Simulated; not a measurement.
**Notes on RbNbO3**

```
CELL_PARAMETERS angstrom
-4.02235 0.00000 0.00000
0.00000 -2.93363 2.95461
0.00000 2.93363 2.95461
ATOMIC_POSITIONS crystal
Rb 0.00000 0.00000 0.00000
Nb 0.50000 0.52060 0.52060
O 0.00000 0.46440 0.46440
O 0.50000 0.96320 0.49060
O 0.50000 0.49060 0.96320
```

Method: r2SCAN, no spin polarisation; PAW, plane waves to 500 eV, 6×6×6 Γ-centred mesh, fermi-dirac occupations (width 0.1 eV), atoms fixed.

- Charges: Bader charges in e: Rb +0.84, Nb +2.79, O -1.25 to -1.19. In the mean Nb gives up most and O takes most.
- Forces: The largest is on O3: 0.49 eV/Å, components (0.00, 0.00, 0.49). It makes 81° with the line to a nearest neighbour, Nb2 at 2.04 Å.
- Band edges: Within 0.7 eV of the edges, the states project mainly on O p (97 %) below the gap and on Nb d (79 %) and O p (17 %) above it.
- Contacts: Nb–O at 1.85 Å: least valence density 1.23 e/Å³ and ELF 0.32 there. Rb–O at 2.74 Å: least valence density 0.15 e/Å³ and ELF 0.05 there, a closed-shell (ionic or weak) contact. Both are smooth PAW fields, read partly inside the augmentation spheres.
- Electronic structure: The gap is 2.75 eV, indirect (the least direct gap found is 3.55 eV).
- Formation energy: -2.69 eV an atom against the elements' usual phases (free molecules for gases, crystals otherwise, with no correction for O₂ or N₂), so it is bound against them; other compounds may still compete. Relaxing would lower it.
- Stress: The pressure is -1.8 GPa (compression positive), so with the atoms held at these fractions the cell would first shrink. The principal stresses -5.0, -0.4, -0.1 GPa differ, so its shape would change too.

Origin: a database entry at a rescaled volume.

Time and hardware: the run behind this (5 atoms in its input) took 79 s of wall time on one thread (processor not recorded). The program was a development build.
